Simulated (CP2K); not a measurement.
CsI:

```
CELL_PARAMETERS angstrom
5.52262 0.00000 0.00000
2.76131 4.78273 0.00000
2.76131 1.59424 4.50920
ATOMIC_POSITIONS crystal
Cs 0.00000 0.00000 0.00000
I 0.50000 0.50000 0.50000
```

The cell comes from a database or a generator and needn't be the stable form of this composition.

Base run:

```yaml
Program: CP2K 2026.2
Functional: PBEsol
Potentials_or_basis: POTENTIAL_UZH Cs GTH-PBE-q9, I GTH-PBE-q7; TZVP-MOLOPT-PBE-GTH basis
Density_cutoff: 6123 eV
k_mesh: 6 × 6 × 6
Occupations: gaussian, width 0.05 eV
Spin: no spin polarisation
```

Its results: band gap on the k mesh 3.71 eV, direct; pressure -0.3 GPa.

Problem. The run is repeated on the same cell with these changes: functional from PBEsol to PBE; occupations from gaussian, width 0.05 eV to gaussian, width 0.02 eV. What comes out?

Solution. Band gap on the k mesh 3.89 eV, direct; pressure 0.3 GPa.

Caveats: spin-orbit coupling is left out, which moves the levels of the heavy elements; the basis of atomic orbitals isn't converged, which shifts pressures, moduli and gaps; the potentials were made for another functional, which shifts forces and pressure (some runs).

Wall times with 2 atoms in the input: PBE single point, 23 s; PBEsol single point, 24 s. They ran on one thread of Intel Xeon 6975P-C (Granite Rapids). Launch command: `OMP_NUM_THREADS=1 cp2k.psmp -i csi_scf.inp -o csi_scf.out`. This isn't a like-for-like benchmark. The hosts were shared with other jobs, which can slow a run.
